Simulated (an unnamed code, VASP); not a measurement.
**One calculation of MgSn, two programs**

```
Mg Sn
1.0
     0.00000    2.91465    2.91465
     2.91465    0.00000    2.91465
     2.91465    2.91465    0.00000
Mg Sn
1 1
Direct
  0.00000 0.00000 0.00000
  0.50000 0.50000 0.50000
```

The cell comes from a database or a generator and needn't be the stable form of this composition.

Alike in both runs: task single point; functional PBE; dispersion D4; k mesh 7 × 7 × 7; no spin polarisation.

```csv
,VASP,unnamed code
version,VASP 6.6.1,unnamed code
potentials or method,"VASP PAW PBE potentials, release 64 (Mg, Sn_d)","plane waves, norm-conserving potentials"
plane-wave cutoff (eV),520,1143
occupations,"methfessel-paxton of order 1, width 0.01 eV","cold, width 0.01 eV"
valence electrons in the cell,16,24
```

The unnamed code gave:

| Property | Result |
| --- | --- |
| pressure (GPa) | 1.9 |
| dispersion energy (meV/atom) | -289.1 |

Task: Which values does VASP return?

Result: Pressure (GPa): 1.8; dispersion energy (meV/atom): -289.0.

The two sets of potentials don't hold the same shells in valence.

Caveats: pairwise dispersion overbinds metals, which lowers pressure and volume.
